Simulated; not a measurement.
Runs of the program on BW. Symmetry: Cmcm, No. 63, orthorhombic system. Conventional cell: a = 3.162 Å, b = 8.482 Å, c = 3.095 Å, α = 90.00°, β = 90.00°, γ = 90.00°. W (site symmetry m2m) is surrounded by 7 B at 2.32 to 2.50 Å. Around B (site symmetry m2m) lie 2 B at 1.86 Å. The cell comes from a database or a generator and needn't be the stable form of this composition.

```tsv
task	level	spin	k mesh	cutoff (eV)	atoms under strain	points for each segment of the path	gap on the mesh (eV)	pressure (GPa)	largest force (eV/Å)
density of states	PBEsol	off	8 × 8 × 8	420	-	-	none	(b)	(a)
phonons	PBEsol	off	8 × 8 × 8	420	-	-	none	-	-
elastic constants	PBEsol	off	8 × 8 × 8	420	relaxed	-	none	-4.0	-
band structure	PBEsol	SOC, no magnetisation	9 × 9 × 9	420	-	14	none	-4.2	0.06
```

Alike in all rows: potentials or basis built-in PAW; cell as given; smearing fermi-dirac 0.05 eV.

Estimate the missing entries.

(a) 0.03; (b) -3.9.

Caveats: the PAW data sets come from PBE, with cores solved anew for the run's functional, which leaves a small shift of forces and pressure; the cell is more than 3 GPa from zero pressure, which shifts response properties (some runs); elastic constants of metals need much finer meshes, so these are rough (some runs).

A k mesh can miss the band edges, and rows without SOC leave out spin-orbit coupling on W.

A gap of «none» marks a metal or a gap under the smearing width.

Cost: 4 timed runs behind this took 6.7 s to 2.4 min of wall time each, on 2 threads of Arm Neoverse V1. For example: PBEsol phonon run, 33 s; PBEsol band structure with spin-orbit coupling (4 atoms), 45 s; PBEsol elastic-constant run (4 atoms), 2.4 min. Each time covers all that its run computed. The hosts were shared with other jobs. The program was a development build.
